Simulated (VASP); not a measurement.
**LaBi: equation of state with PBE**

**What was measured.**

From “Tuning the electronic and the crystalline structure of LaBi by pressure”, 2016, arxiv:1607.03560, for a powder of LaBi: bulk modulus 52 ± 1 GPa.

LaBi:

```xyz
2
Lattice="0.0000 3.2825 3.2825 3.2825 0.0000 3.2825 3.2825 3.2825 0.0000" Properties=species:S:1:pos:R:3 pbc="T T T"
Bi    3.2825    3.2825    3.2825
La    0.0000    0.0000    0.0000
```

| Quantity | Value |
| --- | --- |
| Program | VASP 6.6.1 |
| Task | equation of state |
| Functional | PBE |
| Potentials or basis | VASP PAW PBE potentials, release 64 (Bi_d, La) |
| Cutoff | 520 eV |
| k mesh | 7 × 7 × 7 |
| Occupations | fermi-dirac, width 0.05 eV |
| Spin | no spin polarisation |
| Further INCAR settings | ALGO = Normal; EDIFF = 1e-07; NBANDS = 20 |

```json
{
  "Equilibrium volume": "36.90 Å³/atom",
  "Bulk modulus": "48 GPa",
  "Pressure derivative of the bulk modulus": "4.3"
}
```

Energy against volume, from the lowest point:
```tsv
volume (Å³/atom)	energy (meV/atom)
33.246	64.34
33.954	40.27
34.661	22.39
35.368	10.05
36.076	2.76
36.783	0.00
37.490	1.32
```

All runs of the series together: 4 min on 1 thread of Intel(R) Xeon(R) Platinum 8488C (Sapphire Rapids) (shared host).

A measured bulk modulus of LaBi is 52 GPa (powder; “Tuning the electronic and the crystalline structure of LaBi by pressure”, 2016, arxiv:1607.03560); the calculated 48 GPa misses it by -8.5 %. The fit is for a static lattice scaled at fixed shape and fixed fractional positions.

 PBE usually gives volumes a little too large and moduli too small.
